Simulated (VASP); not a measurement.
# BaTiO₃: 2 changes to a working input (spontaneous polarisation by Berry phases)

BaTiO₃, P4mm (no. 99), 5 atoms in the cell. PBE, Berry-phase polarisation along a path; PAW potentials Ba_sv, Ti_sv, O (PBE set).

This input works:

INCAR:
```
SYSTEM = BaTiO3
PREC     = Accurate       ! precision mode
ENCUT    = 520            ! plane-wave cutoff, eV
EDIFF    = 1E-6           ! SCF threshold, eV
ISMEAR   = 0              ! smearing method
SIGMA    = 0.02           ! smearing width, eV
LREAL    = .FALSE.        ! projectors in reciprocal space
LASPH    = .TRUE.         ! aspherical terms in the spheres
ALGO     = Normal         ! electronic algorithm
NELM     = 120            ! most SCF steps
LWAVE    = .FALSE.        ! write WAVECAR
LCHARG   = .FALSE.        ! write CHGCAR
GGA      = PE             ! functional
LCALCPOL = .TRUE.       
DIPOL    = 0.127 0.213 0.319
KPAR     = 1             
```

KPOINTS:
```
Automatic mesh
0
Gamma
  6 6 6
  0 0 0
```

POSCAR.step1:
```
BaO3Ti
 1.0000000000000000
     3.9960069670860827    0.0000000000000000    0.0000000000000000
     0.0000000000000000    3.9960069670860827    0.0000000000000000
     0.0000000000000000   -0.0000000000000000    4.2207531176923005
 Ba  Ti  O
   1   1   3
Direct
  0.0000000000000000  0.0000000000000000  1.0086000000000015
  0.5000000000000000  0.5000000000000000  0.5086000000000014
  0.0000000000000000  0.5000000000000000  0.5086000000000014
  0.5000000000000000  0.0000000000000000  0.5086000000000014
  0.5000000000000000  0.5000000000000000  0.0086000000000015
```

POSCAR.step2:
```
BaO3Ti
 1.0000000000000000
     3.9960069670860827    0.0000000000000000    0.0000000000000000
     0.0000000000000000    3.9960069670860827    0.0000000000000000
     0.0000000000000000   -0.0000000000000000    4.2207531176923005
 Ba  Ti  O
   1   1   3
Direct
  0.0000000000000000  0.0000000000000000  1.0041088176329207
  0.5000000000000000  0.5000000000000000  0.4993838627322751
  0.0000000000000000  0.5000000000000000  0.5113251205807494
  0.5000000000000000  0.0000000000000000  0.5113251205807494
  0.5000000000000000  0.5000000000000000  0.0168570784733129
```

POSCAR.step3:
```
BaO3Ti
 1.0000000000000000
     3.9960069670860827    0.0000000000000000    0.0000000000000000
     0.0000000000000000    3.9960069670860827    0.0000000000000000
     0.0000000000000000   -0.0000000000000000    4.2207531176923005
 Ba  Ti  O
   1   1   3
Direct
  0.0000000000000000  0.0000000000000000  0.9996176352658398
  0.5000000000000000  0.5000000000000000  0.4901677254645486
  0.0000000000000000  0.5000000000000000  0.5140502411614974
  0.5000000000000000  0.0000000000000000  0.5140502411614974
  0.5000000000000000  0.5000000000000000  0.0251141569466243
```

POSCAR.step4:
```
BaO3Ti
 1.0000000000000000
     3.9960069670860827    0.0000000000000000    0.0000000000000000
     0.0000000000000000    3.9960069670860827    0.0000000000000000
     0.0000000000000000   -0.0000000000000000    4.2207531176923005
 Ba  Ti  O
   1   1   3
Direct
  0.0000000000000000  0.0000000000000000  0.9951264528987589
  0.5000000000000000  0.5000000000000000  0.4809515881968222
  0.0000000000000000  0.5000000000000000  0.5167753617422455
  0.5000000000000000  0.0000000000000000  0.5167753617422455
  0.5000000000000000  0.5000000000000000  0.0333712354199356
```

POSCAR.step5:
```
BaO3Ti
 1.0000000000000000
     3.9960069670860827    0.0000000000000000    0.0000000000000000
     0.0000000000000000    3.9960069670860827    0.0000000000000000
     0.0000000000000000   -0.0000000000000000    4.2207531176923005
 Ba  Ti  O
   1   1   3
Direct
  0.0000000000000000  0.0000000000000000  0.9906352705316782
  0.5000000000000000  0.5000000000000000  0.4717354509290958
  0.0000000000000000  0.5000000000000000  0.5195004823229933
  0.5000000000000000  0.0000000000000000  0.5195004823229933
  0.5000000000000000  0.5000000000000000  0.0416283138932470
```

Commands (each step's output is kept before the next begins):
```
cat potpaw_PBE.64/Ba_sv/POTCAR potpaw_PBE.64/Ti_sv/POTCAR potpaw_PBE.64/O/POTCAR > POTCAR
cp POSCAR.step1 POSCAR
mpirun -np 4 vasp_std > vasp.out
rm WAVECAR CHG
cp POSCAR.step2 POSCAR
mpirun -np 4 vasp_std > vasp.out
rm WAVECAR CHG
cp POSCAR.step3 POSCAR
mpirun -np 4 vasp_std > vasp.out
rm WAVECAR CHG
cp POSCAR.step4 POSCAR
mpirun -np 4 vasp_std > vasp.out
rm WAVECAR CHG
cp POSCAR.step5 POSCAR
mpirun -np 4 vasp_std > vasp.out
```

Change A:

```
(all steps)
- KPAR = 1
+ KPAR = 2
```

Change B:

```
(all steps)
- ISMEAR = 0
- SIGMA = 0.02
+ ISMEAR = -1
+ SIGMA = 1.0
```

How does each of the changed runs end?

## Answer

- A: The run ends normally, and stays near the working input's results: polarisation against the centrosymmetric parent within 0.01 C/m²; energy over the polar cell at the parent within 0.002 eV/atom.
- B: The calculation of the macroscopic polarization by means of the Berry-phase expressions (LCALCPOL=.TRUE.) requires your system to be insulating. This does not seem to be the case. VASP will skip this part of your job. Wide smearing, so the filled bands are not separate.

Berry phases are defined for full bands that a gap parts from the empty ones.

Cost: 4 timed runs behind this (inputs of 5 atoms; 1 unconverged or failed) lasted 3.6 to 60 min of wall time each, on 4 MPI ranks of Intel Xeon Platinum 8259CL (Skylake/Cascade Lake). Among them: PBE relaxation, 60 min. The hosts were shared with other jobs.
